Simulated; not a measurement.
Input of a run:

The input input.yaml:

```yaml
crystal:
  lattice:
    - [3.88551, 0.0, 0.0]
    - [0.0, 3.88551, 0.0]
    - [0.0, 0.0, 7.3489]
  atoms:
    - { symbol: Bi, position: [0.0, 0.5, 0.67096] }
    - { symbol: Bi, position: [0.5, 0.0, 0.32904] }
    - { symbol: Cl, position: [0.5, 0.0, 0.8528] }
    - { symbol: Cl, position: [0.0, 0.5, 0.1472] }
    - { symbol: O, position: [0.5, 0.5, 0.5] }
    - { symbol: O, position: [0.0, 0.0, 0.5] }
hamiltonian:
  xc: pbe
  pseudopotentials: { kind: paw }
kpoints:
  mp_grid: { grid: [7, 7, 4] }
scf:
  occupations: { method: gaussian, width: 0.011 }
output:
  forces: true
  stress: true
  eigenvalues: true
```

Potentials or basis: built-in PAW.

Launch:

```console
$ dft run input.yaml --threads 2 --pin off --max-ram 5632MiB --backend cpu --events-out ev --progress --plain --runs-dir out
```

Task: Predict the band gap on the k mesh.

Result: 2.64 eV, indirect (least direct gap 3.02 eV).

Task: What does it give for the largest force?

Result: 0.337 eV/Å.

Task: Estimate the pressure.

Result: 4.2 GPa.

Stress tensor (GPa, compression positive):
```
4.24 0.00 0.00
0.00 4.24 0.00
0.00 0.00 4.01
```

Caveat: odd divisions of the mesh miss points on the zone boundary, where band edges often lie, so the gap on the mesh can be too wide; spin-orbit coupling is left out, which as a rule narrows the gap of such compounds by several tenths of an eV. PBE gaps usually lie below the measured ones, often by a third to a half.

A run of the PBE single point behind this (6 atoms in its input) took 2.7 s of wall time on 2 threads of Arm Neoverse V2, with a peak memory of 0.41 GiB. The host was shared, and the program was a development build.
